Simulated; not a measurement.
AlGaN₂: how the axes shrink under pressure

AlGaN₂, P-4m2, a = 3.168 Å, c = 4.463 Å. The structure is a Materials Project entry; whether it is the stable form wasn't checked. The program: PBE, PAW, 420 eV, Γ-centred 8×8×6 mesh on 4 atoms, Gaussian smearing 0.02 eV; no spin polarisation. Cell and atoms are relaxed at each pressure, and no other structure is tried, so the rows at high pressure may lie past a change of phase. y = 100 ln(c/c0) with c0 = 4.4631 Å, so nearly a change in per cent. The pressures are the targets, met within 0.06 GPa.

```
P (GPa) y  100 ln(a/a0)
   -2.0   0.39          0.37
    0.0   0.00          0.00
    2.0  -0.38         -0.36
    5.0      ?             ?
   10.0  -1.71         -1.63
   20.0  -3.16         -2.96
   40.0  -5.61         -5.11
```

Fit y = c1 P + c2 P² to the other rows, give the linear compressibility along c, and predict the missing y.

Least squares on the rows shown. y = −0.1785 P + 0.0009608 P². The linear compressibility along c is −c1/100 = 1.78 per TPa, against 1.71 along a from the same fit to the last column (its missing entry is -0.85): the crystal is about as stiff along both at low pressure. The runs next to zero pressure give 1.90 and 1.79, so a parabola over the whole range misstates the start. With a term in P³ added, the coefficient of P becomes -0.1889, 6 % more, which shows how far this figure hangs on the form. At P = 5.0 the fit asked for gives -0.87. The run gave -0.90, so the fit is 0.03 too high, within twice the rms miss on the fitted rows (0.02).

Timing: 13 of the runs behind this (inputs of 4 atoms) took 10 to 32 s of wall time each (median 16 s), on one thread of Arm Neoverse V1 or Arm Neoverse V2. Among them: PBE cell relaxation, 29 s. Launch command: `dft run input.yaml --threads 1 --pin off --max-ram 2560MiB --backend cpu --events-out ev --progress --plain --runs-dir out`. The hosts were shared with other jobs. The program was a development build.
